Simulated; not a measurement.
**SrZrO3: further runs on a relaxed guess**

The task, for SrZrO3: see whether it has a gap, which orbitals make up the states near it and how charge is shared, locate the band edges and the effective masses and see how the gap depends on the level of theory.

Computed with an electronic-structure code (DFT PBE, scalar-relativistic, plane waves, PAW, unless a step names another level, unless a step's input says otherwise).

1 further run of the same task is left out (set aside as unsound or not needed). Runs told in other sessions of the task aren't counted.

## Step 1: The starting structure

Symmetry: I4/mcm, No. 140, tetragonal system. Conventional cell: a = 5.809 Å, b = 5.809 Å, c = 8.396 Å, α = 90.00°, β = 90.00°, γ = 90.00°. Sr (site symmetry -42m) has 8 O at 2.63 to 2.90 Å in its first shell of neighbours. Around Zr (site symmetry 4/m) lie 6 O at 2.10 to 2.11 Å. Around O (site symmetry m2m) lie 2 Zr at 2.11 Å and 2 Sr at 2.63 Å. Around O (site symmetry 422) lie 2 Zr at 2.10 Å and 4 Sr at 2.90 Å.

Coordinates:

```
CELL_PARAMETERS angstrom
-2.90470 2.90470 4.19823
2.90470 -2.90470 4.19823
2.90470 2.90470 -4.19823
ATOMIC_POSITIONS crystal
Sr 0.75000 0.25000 0.50000
Sr 0.25000 0.75000 0.50000
Zr 0.00000 0.00000 0.00000
Zr 0.50000 0.50000 0.00000
O 0.19231 0.69231 0.88463
O 0.69231 0.80769 0.50000
O 0.30769 0.19231 0.50000
O 0.80769 0.30769 0.11537
O 0.25000 0.25000 0.00000
O 0.75000 0.75000 0.00000
```

At a tolerance of 0.02 Å it has space group I4/mcm (No. 140); it has 14.17 Å³/atom, an uncorrected energy of -3.28 eV/atom over the elements.

## Step 2: Electronic structure at the relaxed geometry

input.yaml reads:

```yaml
crystal:
  lattice:
    - [-2.9047008356, 2.9047008356, 4.1982288005]
    - [2.9047008356, -2.9047008356, 4.1982288005]
    - [2.9047008356, 2.9047008356, -4.1982288005]
  atoms:
    - { symbol: Sr, position: [0.75, 0.25, 0.5] }
    - { symbol: Sr, position: [0.25, 0.75, 0.5] }
    - { symbol: Zr, position: [0.0, 0.0, 0.0] }
    - { symbol: Zr, position: [0.5, 0.5, 0.0] }
    - { symbol: O, position: [0.1923127384, 0.6923127384, 0.8846254767] }
    - { symbol: O, position: [0.6923127384, 0.8076872616, 0.5] }
    - { symbol: O, position: [0.3076872616, 0.1923127384, 0.5] }
    - { symbol: O, position: [0.8076872616, 0.3076872616, 0.1153745233] }
    - { symbol: O, position: [0.25, 0.25, 0.0] }
    - { symbol: O, position: [0.75, 0.75, 0.0] }
basis:
  ecutwfc: 420
kpoints:
  mp_grid: { grid: [6, 6, 6] }
  band_path:
    path:
      - [[0.0, 0.0, 0.0], [0.0, 0.0, 0.5], [0.25, 0.25, 0.25], [0.0, 0.5, 0.0], [0.0, 0.0, 0.0], [0.5, 0.5, -0.5], [0.36967698, 0.63032302, -0.36967698]]
      - [[-0.36967698, 0.36967698, 0.36967698], [0.0, 0.0, 0.0]]
      - [[0.0, 0.0, 0.5], [-0.23935396, 0.23935396, 0.5]]
      - [[0.5, 0.5, -0.23935396], [0.5, 0.5, -0.5]]
    npoints: 14
hamiltonian:
  xc: pbe
scf:
  occupations: { method: gaussian, width: 0.02 }
  n_extra_bands: 25
output:
  forces: true
  stress: true
  eigenvalues: true
  populations: true
  dos: { projected: true, de: 0.02, nscf_kmesh: { grid: [9, 9, 9] } }
  bader: true
```

Started as:

```bash
dft run input.yaml --threads 1 --pin off --max-ram 2560MiB --backend cpu --events-out ev --progress --plain --runs-dir out
```

Standard output:

```text
Warning: RAYON_NUM_THREADS=1 ignored (pool sized by the plan → 1); use --threads N
scf.n_extra_bands = 25 over 40 filled bands (N_el = 80.0): the run solves 65 bands
Engine: dft, aarch64-unknown-linux-gnu
Pseudopotentials: kind: paw
Pseudopotential: Sr, paw, valence charge 10, recommended cutoff 420 eV (normal), Sr.paw
Pseudopotential: Zr, paw, valence charge 12, recommended cutoff 420 eV (normal), Zr.paw
Pseudopotential: O, paw, valence charge 6, recommended cutoff 420 eV (normal), O.paw
Functional definition: PBE
  parameter kappa = 0.804
  parameter beta = 0.06672455060314922
  exchange = pbe_x(kappa = kappa, mu = beta*pi^2/3)
  correlation = pbe_c(beta = beta)
Crystal: 10 atoms, lattice volume = 141.687 Å³
Basis set: ecut = 420 eV, 2751 PW (Γ), exchange–correlation on 80×80×80 points (8 copies of the dense FFT grid, shifted against one another)
Bands: 65, of which v1, the nominal top of the filled ones, is band 40 counted from 1 (39 counted from 0)
Symmetry: 16 space group operations
Space group: I4/mcm (ITA 140), of the structure as read, at distance tolerance 5.2e-5 Å
k-points: 30 of 216
Non-local potential: Sr, projectors of the file, l = 0: 3, l = 1: 2, l = 2: 2
Non-local potential: Zr, projectors of the file, l = 0: 3, l = 1: 2, l = 2: 2, l = 3: 2
Non-local potential: O, projectors of the file, l = 0: 2, l = 1: 2, l = 2: 1
PAW form: soft (Blöchl's): semilocal exchange-correlation on the pseudo side does not see the compensation charge
PAW one-centre angular grid: Sr, 110 points (default); XC on 64 Gauss nodes
PAW one-centre angular grid: Zr, 590 points (default); XC on 64 Gauss nodes
PAW one-centre angular grid: O, 110 points (default); XC on 64 Gauss nodes
Initial density: superposition of atomic densities (neutral atoms: chi_scale 0, normalization atom), corrected by the library's trained network
Initial wavefunctions: pseudopotential atomic-orbital guess
Functional: x = pbe(κ = 0.804, μ = 0.2195149727645171), c = pbe(β = 0.06672455060314922)
SCF iter   1: F=—  HF=-18878.697676 eV  |F-HF|=—  |Δ(HF+E_count)|=         —  Δρ=1.12e-3  dr2=1.61e-3  ethr=1.77e-3  ⟨swp⟩=7.3  Hψ=9893  notcnv=0  defer=125
preconditioner: auto → Resta (q_TF=auto, 2.480 Å⁻¹)  ε∞=3.1  [insulator: Δε(μ)=3.649 eV  Ē_g=18.383 eV  σ=0.020 eV  W_gap=1.00  n_scr=26 (ndim 8)  ℏωp=26.5 eV  f_vac=0.002  D(μ)=0.00/eV (n_scr^D=0)  ε∞_Penn≈3.1]
SCF iter   2: F=—  HF=-18878.702820 eV  |F-HF|=—  |Δ(HF+E_count)|=   5.14e-3  Δρ=7.19e-4  dr2=6.34e-4  ethr=2.02e-6  ⟨swp⟩=3.1  Hψ=4070  notcnv=0  defer=506
SCF iter   3: F=—  HF=-18878.702920 eV  |F-HF|=—  |Δ(HF+E_count)|=   1.00e-4  Δρ=2.99e-4  dr2=1.17e-4  ethr=7.92e-7  ⟨swp⟩=2.0  Hψ=1880  notcnv=0  defer=506
SCF iter   4: F=—  HF=-18878.702975 eV  |F-HF|=—  |Δ(HF+E_count)|=   5.46e-5  Δρ=5.10e-5  dr2=3.88e-6  ethr=1.47e-7  ⟨swp⟩=2.1  Hψ=1946  notcnv=0  defer=506
SCF iter   5: F=—  HF=-18878.702980 eV  |F-HF|=—  |Δ(HF+E_count)|=   4.97e-6  Δρ=1.66e-5  dr2=5.07e-7  ethr=4.85e-9  ⟨swp⟩=2.0  Hψ=2011  notcnv=0  defer=506
SCF iter   6: F=—  HF=-18878.702980 eV  |F-HF|=—  |Δ(HF+E_count)|=   5.85e-9  Δρ=6.81e-6  dr2=1.26e-7  ethr=1.25e-10  ⟨swp⟩=12.7  Hψ=11089  notcnv=0
SCF iter   7: F=-18878.702980 eV  HF=-18878.702980 eV  |F-HF|=2.31e-8  |Δ(HF+E_count)|=   3.15e-8  Δρ=3.05e-6  dr2=2.70e-8  ethr=1.25e-10  ⟨swp⟩=4.2  Hψ=5203  notcnv=0
SCF 1 converged in 7 iterations: F = -18878.702980 eV  dr2 = 2.70e-8
NSCF: frozen V_eff on 130 k-points
NSCF: frozen V_eff on 75 k-points
SCF converged after 7 iterations
Free energy (F): -18878.702980 eV
Harris-Foulkes:  -18878.702980 eV  (|F-HF|=2.31e-8)
Internal energy: -18878.702980 eV  (E = F + TS)
E sigma→0 (E₀):  -18878.702980 eV
Fermi energy:    10.615504 eV
--- Per-component energies (eV) ---
  E_band       = -340.376298
  E_kinetic    = 2215.604434
  E_local      = -4485.711250  (includes V_loc(G=0)·N_el)
  E_nonlocal   = 841.568358
  E_hartree    = 1410.460493
  E_xc         = -1120.654742
  E_vxc        = -1281.121989  (∫ρ·V_xc dr)
  E_paw        = -12242.269459  (= ΣΔE_a)
  E_vpaw       = -451.645963  (= ΣTr[D̂ρ^β])
  E_aug_tail   = 0.014863  (compensation charges beyond the density's cutoff)
  E_ewald      = -5497.715678
  E_smearing   = -0.000000  (= −TS)
  E_closure    = 0.000000  (closes the sum)
  Σ components = -18878.702980   (vs F -18878.702980, Δ=0.00e0)
--- Forces (eV/Å), atoms counted from 1 ---
  atom   1  Sr     0.00000000    -0.00000000     0.00000000
  atom   2  Sr    -0.00000000    -0.00000000     0.00000000
  atom   3  Zr     0.00000000     0.00000000    -0.00000000
  atom   4  Zr     0.00000000    -0.00000000     0.00000000
  atom   5  O     -0.00000235    -0.00000235     0.00000000
  atom   6  O      0.00000235    -0.00000235     0.00000000
  atom   7  O     -0.00000235     0.00000235     0.00000000
  atom   8  O      0.00000235     0.00000235     0.00000000
  atom   9  O     -0.00000000    -0.00000000     0.00000000
  atom  10  O     -0.00000000     0.00000000     0.00000000
  max |Σ_I F_I| component: 9.65e-18 eV/Å
--- Stress (GPa, compression-positive) ---
        0.005810       0.000000       0.000000
        0.000000       0.005810       0.000000
        0.000000       0.000000       0.002992
  P = ⅓ Tr σ = 0.0049 GPa (0.049 kbar)
--- Band table (eV; the first three rows and the last of 30) ---
  k-point 0: bands = ["-38.1290", "-38.1184", "-23.8434", "-23.8147", "-16.5212", "-16.4828", "-16.4828", "-16.2953", "-16.2509", "-16.2509", "-7.5323", "-7.5095", "-7.1804", "-6.4333", "-6.4333", "-6.2912", "-6.0414", "-6.0414", "-5.7949", "-5.5743", "-5.5743", "-5.4212", "5.2134", "5.3244", "5.6922", "5.7572", "5.7936", "5.7936", "7.2646", "7.3047", "7.3047", "7.8738", "8.1034", "8.1034", "8.2996", "8.6022", "8.6875", "8.6875", "8.7060", "8.7060", "12.4467", "12.4467", "12.7544", "13.7477", "14.0976", "15.0217", "15.4428", "15.5888", "15.5888", "15.6362", "15.6362", "15.7141", "16.6592", "17.1460", "17.3718", "18.0012", "18.0012", "18.0093", "18.0814", "18.2207", "20.5656", "20.7977", "21.4603", "21.4603", "23.3656"]
  k-point 1: bands = ["-38.1280", "-38.1193", "-23.8412", "-23.8170", "-16.5239", "-16.4860", "-16.4238", "-16.3145", "-16.2934", "-16.2489", "-7.6066", "-7.3882", "-7.0990", "-6.6256", "-6.4953", "-6.4678", "-5.9907", "-5.8121", "-5.7909", "-5.6428", "-5.5603", "-5.2719", "5.2097", "5.4270", "5.6122", "5.9362", "5.9460", "6.1084", "6.8638", "7.2125", "7.2814", "7.6397", "7.6643", "7.9503", "8.0838", "8.5113", "8.5280", "8.5365", "8.5714", "8.7568", "12.4986", "12.9093", "13.2120", "14.2758", "14.4520", "14.9978", "15.1586", "15.6311", "15.7549", "15.7812", "16.0057", "16.2050", "16.7777", "17.3839", "17.4922", "17.5151", "17.7664", "18.0066", "18.1719", "18.6125", "19.8664", "20.7420", "20.9978", "22.3609", "22.4012"]
  k-point 2: bands = ["-38.1261", "-38.1212", "-23.8367", "-23.8215", "-16.5292", "-16.4924", "-16.4364", "-16.3010", "-16.2896", "-16.2448", "-7.7612", "-7.2233", "-7.0484", "-6.9509", "-6.6952", "-6.3973", "-5.8867", "-5.7829", "-5.7092", "-5.5616", "-5.4656", "-5.0558", "5.1944", "5.2615", "5.3712", "5.8070", "6.3173", "6.5242", "7.0398", "7.1147", "7.1692", "7.3095", "7.3854", "7.4575", "7.6615", "8.0254", "8.2928", "8.4549", "8.4954", "8.7827", "12.6145", "13.8088", "13.9920", "14.4620", "14.7842", "15.2138", "15.6417", "15.7997", "16.0486", "16.3783", "16.4725", "16.7088", "16.8505", "17.3206", "17.6325", "17.6774", "17.8094", "18.3565", "18.3983", "18.5789", "19.5232", "20.1438", "20.7217", "20.7712", "21.1847"]
  k-point 29: bands = ["-38.1260", "-38.1213", "-23.8346", "-23.8239", "-16.5325", "-16.4920", "-16.4920", "-16.2808", "-16.2443", "-16.2443", "-7.9398", "-7.3330", "-7.0950", "-6.7127", "-6.7127", "-6.3106", "-5.8651", "-5.8651", "-5.7480", "-5.3822", "-5.3822", "-5.1142", "5.1353", "5.2081", "5.3349", "5.5790", "6.6000", "6.6000", "6.9350", "7.1099", "7.1099", "7.1789", "7.1789", "7.6283", "7.7886", "7.7886", "8.0754", "8.6536", "8.6536", "8.6538", "13.0050", "14.0732", "14.0732", "14.6450", "14.9969", "14.9969", "15.1592", "15.2157", "15.8490", "16.4991", "16.7317", "16.8987", "17.3317", "17.3317", "17.6375", "18.0011", "18.3096", "18.3096", "18.6072", "19.3161", "19.3161", "19.6366", "20.0565", "20.3183", "20.5463"]
--- Löwdin populations: 10 sites ---
  site symbol       q [e]
     0     Sr      8.2568
     1     Sr      8.2568
     2     Zr     10.7525
     3     Zr     10.7525
     4      O      6.8872
     5      O      6.8872
     6      O      6.8872
     7      O      6.8872
     8      O      6.8751
     9      O      6.8751
  spilling = 0.008531 (of n_electrons = 80.000000)
--- Bader charges: 10 sites ---
  site symbol  charge [e]  shift [e]
     0     Sr      1.5886     0.0000
     1     Sr      1.5886     0.0000
     2     Zr      2.5482     0.0008
     3     Zr      2.5483     0.0008
     4      O     -1.3757     0.0002
     5      O     -1.3757     0.0002
     6      O     -1.3757     0.0002
     7      O     -1.3757     0.0002
     8      O     -1.3855     0.0003
     9      O     -1.3855     0.0003
  estimated error of the sums over rays = 5.5e-4 e
```

Wall time 2.6 min (1 thread of Arm Neoverse V1, shared host); peak memory 0.82 GiB.

Per atom:

```tsv
atom	Löwdin electrons	Bader charge (e)	Bader volume (Å³)
Sr1	8.26	+1.59	17.1
Sr2	8.26	+1.59	17.1
Zr3	10.75	+2.55	10.2
Zr4	10.75	+2.55	10.2
O5	6.89	-1.38	14.3
O6	6.89	-1.38	14.3
O7	6.89	-1.38	14.3
O8	6.89	-1.38	14.3
O9	6.88	-1.39	14.9
O10	6.88	-1.39	14.9
```

The Löwdin counts miss 0.68 of the 80 electrons, which the atomic orbitals do not span, so they are no charges.

bands.tsv at the labelled points (eV, zero at the valence-band top; the bands nearest the gap):

| point | band 37 | band 38 | band 39 | band 40 | band 41 | band 42 | band 43 | band 44 |
| --- | --- | --- | --- | --- | --- | --- | --- | --- |
| Γ | -0.10 | -0.10 | -0.08 | -0.08 | 3.66 | 3.66 | 3.97 | 4.96 |
| X | -0.60 | -0.35 | -0.28 | 0.00 | 3.89 | 5.45 | 5.50 | 5.54 |
| P | -0.49 | -0.49 | -0.39 | -0.39 | 4.88 | 4.88 | 5.54 | 5.54 |
| N | -0.48 | -0.48 | -0.23 | -0.23 | 5.23 | 5.23 | 5.31 | 5.31 |
| Γ | -0.10 | -0.10 | -0.08 | -0.08 | 3.66 | 3.66 | 3.97 | 4.96 |
| M | -0.71 | -0.13 | -0.13 | -0.13 | 4.22 | 5.29 | 5.29 | 5.86 |
| S | -0.72 | -0.63 | -0.35 | -0.08 | 4.73 | 5.16 | 5.16 | 5.88 |
| S0 | -0.72 | -0.63 | -0.35 | -0.08 | 4.73 | 5.16 | 5.16 | 5.88 |
| Γ | -0.10 | -0.10 | -0.08 | -0.08 | 3.66 | 3.66 | 3.97 | 4.96 |
| X | -0.60 | -0.35 | -0.28 | 0.00 | 3.89 | 5.45 | 5.50 | 5.54 |
| R | -0.57 | -0.45 | -0.31 | -0.30 | 4.68 | 5.08 | 5.36 | 5.76 |
| G | -0.57 | -0.45 | -0.31 | -0.30 | 4.68 | 5.08 | 5.36 | 5.76 |
| M | -0.71 | -0.13 | -0.13 | -0.13 | 4.22 | 5.29 | 5.29 | 5.86 |

Highest filled and lowest empty level along the path:

```
distance (1/Å)  highest filled (eV)  lowest empty (eV)
          0.00                -0.08               3.66
          0.22                -0.04               3.70
          0.44                -0.01               3.80
          0.66                 0.00               3.88
          0.82                -0.01               3.92
          0.93                -0.06               4.12
          1.03                -0.19               4.46
          1.14                -0.39               4.88
          1.29                -0.39               4.92
          1.45                -0.37               5.02
          1.60                -0.25               5.16
          1.77                -0.19               4.91
          1.96                -0.14               4.31
          2.15                -0.09               3.84
          2.34                -0.08               3.66
          2.55                -0.08               3.99
          2.76                -0.12               4.11
          2.98                -0.13               4.21
          3.13                -0.11               4.23
          3.21                -0.09               4.33
          3.29                -0.08               4.50
          3.37                -0.08               4.73
          3.54                -0.15               4.87
          3.77                -0.15               4.26
          4.00                -0.08               3.78
          4.17                 0.00               3.89
          4.27                -0.02               3.98
          4.38                -0.09               4.20
          4.48                -0.22               4.51
          4.56                -0.25               4.77
          4.68                -0.14               4.66
          4.79                -0.11               4.37
          4.90                -0.12               4.23
```

Counts of states by energy window (eV from the valence-band top), total and by projection:

| from | to | total | Zr 4d | O 2p |
| --- | --- | --- | --- | --- |
| -3 | -2 | 9.10 | 1.58 | 6.91 |
| -2 | -1 | 9.45 | 0.72 | 8.14 |
| -1 | 0 | 12.05 | 0.24 | 11.36 |
| 0 | 1 | 0.02 | 0.00 | 0.02 |
| 1 | 2 | 0.00 | 0.00 | 0.00 |
| 2 | 3 | 0.00 | 0.00 | 0.00 |
| 3 | 4 | 0.28 | 0.25 | 0.01 |
| 4 | 5 | 3.10 | 2.58 | 0.33 |
| 5 | 6 | 6.74 | 4.43 | 1.16 |
| 6 | 7 | 4.99 | 1.66 | 0.63 |
| 7 | 8 | 7.77 | 1.22 | 0.41 |
| 8 | 9 | 8.62 | 1.23 | 0.39 |

A further 49 or so states lie below the table's range.

## Step 3: Seeking the band edges over the whole zone

input.yaml reads:

```yaml
crystal:
  lattice:
    - [-2.9047008356, 2.9047008356, 4.1982288005]
    - [2.9047008356, -2.9047008356, 4.1982288005]
    - [2.9047008356, 2.9047008356, -4.1982288005]
  atoms:
    - { symbol: Sr, position: [0.75, 0.25, 0.5] }
    - { symbol: Sr, position: [0.25, 0.75, 0.5] }
    - { symbol: Zr, position: [0.0, 0.0, 0.0] }
    - { symbol: Zr, position: [0.5, 0.5, 0.0] }
    - { symbol: O, position: [0.1923127384, 0.6923127384, 0.8846254768] }
    - { symbol: O, position: [0.6923127384, 0.8076872616, 0.5] }
    - { symbol: O, position: [0.3076872616, 0.1923127384, 0.5] }
    - { symbol: O, position: [0.8076872616, 0.3076872616, 0.1153745233] }
    - { symbol: O, position: [0.25, 0.25, 0.0] }
    - { symbol: O, position: [0.75, 0.75, 0.0] }
basis:
  ecutwfc: 420
kpoints:
  mp_grid: { grid: [6, 6, 6] }
  band_path: { path: [VBM, CBM], npoints: 2 }
hamiltonian:
  xc: pbe
scf:
  occupations: { method: gaussian, width: 0.02 }
output:
  forces: false
  stress: false
  eigenvalues: true
checkpoint:
  read: start.run
  write: ck
  compress: false
  write_wavefunctions: false
  write_every: 100000
```

Started as:

```bash
dft run input.yaml --threads 1 --pin off --max-ram 2560MiB --backend cpu --events-out ev --progress --plain --runs-dir out
```

Standard output (excerpt; [...] marks lines left out):

```text
Warning: checkpoint.read: basis.xc_grid differs: saved 2, current 1 (points along each axis for each point of the dense box; where the key is left out runs that use forces, runs that use the stress, dielectric runs by a finite field, finite-displacement phonons, runs of [...]
Warning: RAYON_NUM_THREADS=1 ignored (pool sized by the plan → 1); use --threads N
[...]
Pseudopotentials: kind: paw
Pseudopotential: Sr, paw, valence charge 10, recommended cutoff 420 eV (normal), Sr.paw
Pseudopotential: Zr, paw, valence charge 12, recommended cutoff 420 eV (normal), Zr.paw
Pseudopotential: O, paw, valence charge 6, recommended cutoff 420 eV (normal), O.paw
Functional definition: PBE
[...]
Crystal: 10 atoms, lattice volume = 141.687 Å³
Basis set: ecut = 420 eV, 2751 PW (Γ)
Bands: 50, of which v1, the nominal top of the filled ones, is band 40 counted from 1 (39 counted from 0)
Symmetry: 16 space group operations
Space group: I4/mcm (ITA 140), of the structure as read, at distance tolerance 5.2e-5 Å
k-points: 30 of 216
[...]
SCF iter   1: F=—  HF=-18878.702992 eV  |F-HF|=—  |Δ(HF+E_count)|=         —  Δρ=3.22e-6  dr2=2.01e-8  ethr=6.26e-7  ⟨swp⟩=4.2  Hψ=12125  notcnv=0
[...]
SCF iter   3: F=-18878.702991 eV  HF=-18878.702991 eV  |F-HF|=2.47e-9  |Δ(HF+E_count)|=   3.03e-9  Δρ=1.11e-6  dr2=3.65e-9  ethr=1.50e-11  ⟨swp⟩=1.0  Hψ=3614  notcnv=0
[...]
NSCF: frozen V_eff on 30 k-points
NSCF: frozen V_eff on 30 k-points
NSCF: frozen V_eff on 30 k-points
NSCF: frozen V_eff on 22 k-points
NSCF: frozen V_eff on 8 k-points
NSCF: frozen V_eff on 7 k-points
NSCF: frozen V_eff on 7 k-points
NSCF: frozen V_eff on 6 k-points
NSCF: frozen V_eff on 3 k-points
SCF converged after 3 iterations
Free energy (F): -18878.702991 eV
[...]
E sigma→0 (E₀):  -18878.702991 eV
Fermi energy:    10.615549 eV
[...]
--- Band table (eV; the first three rows and the last of 30) ---
[...]
```

Wall time 33 s (1 thread of Arm Neoverse V1, shared host); peak memory 0.45 GiB.

start.run is the saved state of the run that this one goes on from.

(Part 1 of 2 ends here.)
